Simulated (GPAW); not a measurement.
# TlBr (Pm-3m) in GPAW: single point with PBE

Aim: the single point of TlBr with PBE.

Program: GPAW 26.7.0. These are calculated values, not measurements. Logs are shortened: lines on timing, memory, paths and dates and some standing lists are left out, and cuts for length are marked. The log counts tension as positive stress, the text compression.

### 1 Starting point

The structure is cubic, space group Pm-3m (No. 221). Conventional cell: a = 3.980 Å, b = 3.980 Å, c = 3.980 Å, α = 90.00°, β = 90.00°, γ = 90.00°. Tl (site symmetry m-3m) has 8 Br at 3.45 Å as nearest neighbours. Br (site symmetry m-3m) has 8 Tl at 3.45 Å as nearest neighbours.

### 2 Single point, PBE

The input, run.py:

```python
from ase.io import read
from gpaw import PW
from gpaw.dft import DFT

atoms = read('TlBr.xyz')

dft = DFT(atoms,
          mode=PW(600),
          xc='PBE',
          kpts={'size': (7, 7, 7), 'gamma': True},
          occupations={'name': 'fermi-dirac', 'width': 0.05},
          nbands=19,
          convergence={'density': 1e-05, 'energy': 1e-05},
          maxiter=150,
          txt='gpaw.txt')
print(f'Energy: {dft.calculate_energy():.6f} eV')
print('Forces (eV/A):')
print(dft.calculate_forces().round(4))
print('Stress (eV/A^3):', dft.calculate_stress().round(6))
dft.write_gpw_file('gs.gpw')
```

The input, TlBr.xyz:

```xyz
2
Lattice="3.9800000000 0.0000000000 0.0000000000 0.0000000000 3.9800000000 0.0000000000 0.0000000000 0.0000000000 3.9800000000" Properties=species:S:1:pos:R:3 pbc="T T T"
Tl     0.0000000000      0.0000000000      0.0000000000
Br     1.9900000000      1.9900000000      1.9900000000
```

Potentials or basis: GPAW PAW data sets (gpaw-data 1.2.1), pw.

The run is started by

```sh
> OMP_NUM_THREADS=1 python run.py
```

gpaw.txt:

```text
Diagonalizing LCAO Hamiltonian
Converting LCAO to pw mode
   .---------.
  /|         |
 * |         |
 | |   Br    |
 | |         |
 | .---------.
 |/         /
 Tl--------*

Atoms  # Å, Bohr magnetons
|   | symbol |        x |        y |        z |    initial magnetic moments |
|---|--------|----------|----------|----------|-----------------------------|
| 0 |     Tl | 0.000000 | 0.000000 | 0.000000 | ( 0.0000,  0.0000,  0.0000) |
| 1 |     Br | 1.990000 | 1.990000 | 1.990000 | ( 0.0000,  0.0000,  0.0000) |

Unit cell  # Å
| periodic |        x |        y |        z |  lengths |    angles |
|----------|----------|----------|----------|----------|-----------|
|      yes | 3.980000 | 0.000000 | 0.000000 | 3.980000 | 90.000000 |
|      yes | 0.000000 | 3.980000 | 0.000000 | 3.980000 | 90.000000 |
|      yes | 0.000000 | 0.000000 | 3.980000 | 3.980000 | 90.000000 |

Number of symmetries: 48
Symmetry operations  # r_c * U_cc + t_c -> r_c
|    | kind |            matrix            |
|----|------|------------------------------|
|  0 |  E   |  1, 0, 0,  0, 1, 0,  0, 0, 1 |
|  1 |  σ   |  1, 0, 0,  0, 1, 0,  0, 0,-1 |
|  2 |  σ   |  1, 0, 0,  0, 0, 1,  0, 1, 0 |
|  3 |  C4  |  1, 0, 0,  0, 0, 1,  0,-1, 0 |
|  4 |  C4  |  1, 0, 0,  0, 0,-1,  0, 1, 0 |
|  5 |  σ   |  1, 0, 0,  0, 0,-1,  0,-1, 0 |
|  6 |  σ   |  1, 0, 0,  0,-1, 0,  0, 0, 1 |
|  7 |  C2  |  1, 0, 0,  0,-1, 0,  0, 0,-1 |
|  8 |  σ   |  0, 1, 0,  1, 0, 0,  0, 0, 1 |
|  9 |  C2  |  0, 1, 0,  1, 0, 0,  0, 0,-1 |
| 10 |  C3  |  0, 1, 0,  0, 0, 1,  1, 0, 0 |
| 11 |  S6  |  0, 1, 0,  0, 0, 1, -1, 0, 0 |
| 12 |  S6  |  0, 1, 0,  0, 0,-1,  1, 0, 0 |
| 13 |  C3  |  0, 1, 0,  0, 0,-1, -1, 0, 0 |
| 14 |  C4  |  0, 1, 0, -1, 0, 0,  0, 0, 1 |
| 15 |  S4  |  0, 1, 0, -1, 0, 0,  0, 0,-1 |
| 16 |  C3  |  0, 0, 1,  1, 0, 0,  0, 1, 0 |
| 17 |  S6  |  0, 0, 1,  1, 0, 0,  0,-1, 0 |
| 18 |  σ   |  0, 0, 1,  0, 1, 0,  1, 0, 0 |
| 19 |  C4  |  0, 0, 1,  0, 1, 0, -1, 0, 0 |
| 20 |  C2  |  0, 0, 1,  0,-1, 0,  1, 0, 0 |
| 21 |  S4  |  0, 0, 1,  0,-1, 0, -1, 0, 0 |
| 22 |  S6  |  0, 0, 1, -1, 0, 0,  0, 1, 0 |
| 23 |  C3  |  0, 0, 1, -1, 0, 0,  0,-1, 0 |
| 24 |  S6  |  0, 0,-1,  1, 0, 0,  0, 1, 0 |
| 25 |  C3  |  0, 0,-1,  1, 0, 0,  0,-1, 0 |
| 26 |  C4  |  0, 0,-1,  0, 1, 0,  1, 0, 0 |
| 27 |  σ   |  0, 0,-1,  0, 1, 0, -1, 0, 0 |
| 28 |  S4  |  0, 0,-1,  0,-1, 0,  1, 0, 0 |
| 29 |  C2  |  0, 0,-1,  0,-1, 0, -1, 0, 0 |
| 30 |  C3  |  0, 0,-1, -1, 0, 0,  0, 1, 0 |
| 31 |  S6  |  0, 0,-1, -1, 0, 0,  0,-1, 0 |
| 32 |  C4  |  0,-1, 0,  1, 0, 0,  0, 0, 1 |
| 33 |  S4  |  0,-1, 0,  1, 0, 0,  0, 0,-1 |
| 34 |  S6  |  0,-1, 0,  0, 0, 1,  1, 0, 0 |
| 35 |  C3  |  0,-1, 0,  0, 0, 1, -1, 0, 0 |
| 36 |  C3  |  0,-1, 0,  0, 0,-1,  1, 0, 0 |
| 37 |  S6  |  0,-1, 0,  0, 0,-1, -1, 0, 0 |
| 38 |  σ   |  0,-1, 0, -1, 0, 0,  0, 0, 1 |
| 39 |  C2  |  0,-1, 0, -1, 0, 0,  0, 0,-1 |
| 40 |  σ   | -1, 0, 0,  0, 1, 0,  0, 0, 1 |
| 41 |  C2  | -1, 0, 0,  0, 1, 0,  0, 0,-1 |
| 42 |  C2  | -1, 0, 0,  0, 0, 1,  0, 1, 0 |
| 43 |  S4  | -1, 0, 0,  0, 0, 1,  0,-1, 0 |
| 44 |  S4  | -1, 0, 0,  0, 0,-1,  0, 1, 0 |
| 45 |  C2  | -1, 0, 0,  0, 0,-1,  0,-1, 0 |
| 46 |  C2  | -1, 0, 0,  0,-1, 0,  0, 0, 1 |
| 47 |  i   | -1, 0, 0,  0,-1, 0,  0, 0,-1 |

BZ-sampling:
  Number of BZ points: 343
  Number of IBZ points: 20

  Monkhorst-Pack size: [7, 7, 7]
  Monkhorst-Pack shift: [0, 0, 0]

K-points  # in reciprocal-cell coordinates
|     |                                coordinates |     weight |
|-----|--------------------------------------------|------------|
|   0 | (  0.00000000,   0.00000000,   0.00000000) | 0.00291545 |
|   1 | (  0.14285714,   0.00000000,   0.00000000) | 0.01749271 |
|   2 | (  0.14285714,   0.14285714,   0.00000000) | 0.03498542 |
|   3 | (  0.14285714,   0.14285714,   0.14285714) | 0.02332362 |
|   4 | (  0.28571429,   0.00000000,   0.00000000) | 0.01749271 |
|   5 | (  0.28571429,   0.14285714,   0.00000000) | 0.06997085 |
|   6 | (  0.28571429,   0.14285714,   0.14285714) | 0.06997085 |
|   7 | (  0.28571429,   0.28571429,   0.00000000) | 0.03498542 |
|   8 | (  0.28571429,   0.28571429,   0.14285714) | 0.06997085 |
|   9 | (  0.28571429,   0.28571429,   0.28571429) | 0.02332362 |
| ... |                                            |            |
|  19 | (  0.42857143,   0.42857143,   0.42857143) | 0.02332362 |

Plane wave coefficients: 2128
Cutoff: 600.0 eV

Spin-components: 1 (collinear spins)
Bands:           19
Projectors:      11
Spin-degeneracy: 2
Datatype:        complex128

Density:
  Valence electrons: 20.0
  Components: 1
  Grid points: [24 24 24]
  Charge: 0.0  # |e|

Potential:
  Grid points: [24 24 24]

species:
  Tl:
    name:    Thallium
    Z:       81.0
    valence: 13
    core:    68
    charge:  0.0  # [|e|]
    compensation charges:
      type: gauss
      rc: 0.38  # [Å]
      lmax: 2
    cutoffs:
      filter: 2.11  # [Å]
      core: 2.55  # [Å]
    projectors
    | kind |    occ | energy [eV] | rcut [Å] |
    |------|--------|-------------|----------|
    |   6s |  2.000 |      -9.493 |    1.212 |
    |   6p |  1.000 |      -2.379 |    1.270 |
    |   5d | 10.000 |     -15.517 |    1.191 |
    |    s |        |      17.718 |    1.212 |
    |    p |        |      24.832 |    1.270 |
    |    d |        |      11.695 |    1.191 |

    Using partial waves for Tl as LCAO basis

  Br:
    name:    Bromine
    Z:       35.0
    valence: 7
    core:    28
    charge:  0.0  # [|e|]
    compensation charges:
      type: gauss
      rc: 0.35  # [Å]
      lmax: 2
    cutoffs:
      filter: 1.98  # [Å]
      core: 2.38  # [Å]
    projectors
    | kind |    occ | energy [eV] | rcut [Å] |
    |------|--------|-------------|----------|
    |   4s |  2.000 |     -20.121 |    1.111 |
    |   4p |  5.000 |      -7.861 |    1.111 |
    |    s |        |       7.091 |    1.111 |
    |    p |        |      19.351 |    1.111 |
    |    d |        |       0.000 |    1.111 |

    Using partial waves for Br as LCAO basis

Reference energy: -620947.228001  # eV

eigensolver:
  PPCG
  Converge bands: occupied
  niter=2

density mixing:
  MSR1-Mixer
  Pratt-step length: 0.05
  Maximum mixing coefficient: 0.75
  Old densities: 10
  SVD Regularization: 0.005
  Good broyden scale: 1.0
  Trust region scale: 1.0
  Backstep threshold: 4.0
  History deletion threshold: 6.0
  Fourier metric: weight=20.0, sigma=0.015

occupation numbers:
  Fermi-Dirac:
    width: 0.0500  # eV

poisson solver:
  ecut: 4800.0  # eV

xc functional:
  name: PBE with 2 nearest neighbor stencil

convergence criteria:
- Maximum integral of absolute [dens]ity change: 1e-05 electrons / valence electron
- Maximum [total energy] change in last 3 cyles: 1e-05 eV / valence electron
- Maximum integral of absolute [eigenst]ate change: 4e-08 eV^2 / valence electron
maximum number of iterations: 150

SCF iterations
|iter     | |      energy | eigst |  dens |
|---------|-|-------------|-------|-------|
|iter:   1| |   -6.002690 | -0.96 |       |
|iter:   2| |   -5.951546 | -2.86 | -1.36 |
|iter:   3| |   -5.762798 | -2.22 | -1.40 |
|iter:   4| |   -5.762764 | -4.13 | -1.96 |
|iter:   5| |   -5.763140 | -4.59 | -2.37 |
|iter:   6| |   -5.763171 | -5.83 | -3.22 |
|iter:   7| |   -5.763176c| -6.72 | -3.72 |
|iter:   8| |   -5.763176c| -7.99c| -4.66 |
|iter:   9| |   -5.763176c| -8.11c| -5.43c|
SCF steps: 9
Energy contributions relative to reference atoms: (reference = -620947.228001)

Energy contributions:
  Kinetic:          13.386552
  Coulomb:         -13.729117
  Zero:              0.026711
  External:          0.000000
  Xc:               -5.447322
  Entropy:          -0.000000
  Spinorbit:         0.000000
  ----------------------------
  Free energy:      -5.763176
  Extrapolated:     -5.763176

Forces  # eV/Ang
|        x |        y |        z |
|----------|----------|----------|
| -0.00000 | -0.00000 | -0.00000 |  # Tl   0
| -0.00000 | -0.00000 | -0.00000 |  # Br   1

Stress tensor  # eV/Ang^3
|         x |         y |         z |
|-----------|-----------|-----------|
| -0.007171 |  0.000000 |  0.000000 |
|  0.000000 | -0.007171 |  0.000000 |
|  0.000000 |  0.000000 | -0.007171 |

Writing to gs.gpw (mode='')

  __  _  _
 | _ |_)|_||  |
 |__||  | ||/\| - 26.7.0

Input parameters:
  mode=PW(ecut=600.0),
  convergence={'density': 1e-05, 'energy': 1e-05},
  kpts=MonkhorstPack(size=(7, 7, 7), gamma=True),
  maxiter=150,
  nbands=19,
  occupations=Occupations(name='fermi-dirac', width=0.05),
  xc=XC(name='PBE')
# Writing to gs.gpw (mode='')
```

Run time: 14 s. Hardware: 1 thread of Arm Neoverse V1, shared host; peak memory 0.16 GiB.

What came out:

| Item | Value |
| --- | --- |
| Free energy | -5.7632 eV |
| Pressure | 1.1 GPa |
| Band gap on the k mesh | 2.26 eV, direct |

Caveat: spin-orbit coupling is left out, which as a rule narrows the gap of such compounds by several tenths of an eV; an odd mesh through Γ misses points on the zone boundary, where band edges often lie.

### 3 For comparison

An earlier run on the cell as given: functional PBE; potentials or basis GPAW PAW data sets (gpaw-data 1.2.1); cutoff 600 eV; basis pw; k mesh 7 × 7 × 7; occupations fermi-dirac, width 0.05 eV; no spin polarisation.

* Pressure: 1.1 GPa
* Band gap on the k mesh: 2.26 eV, direct
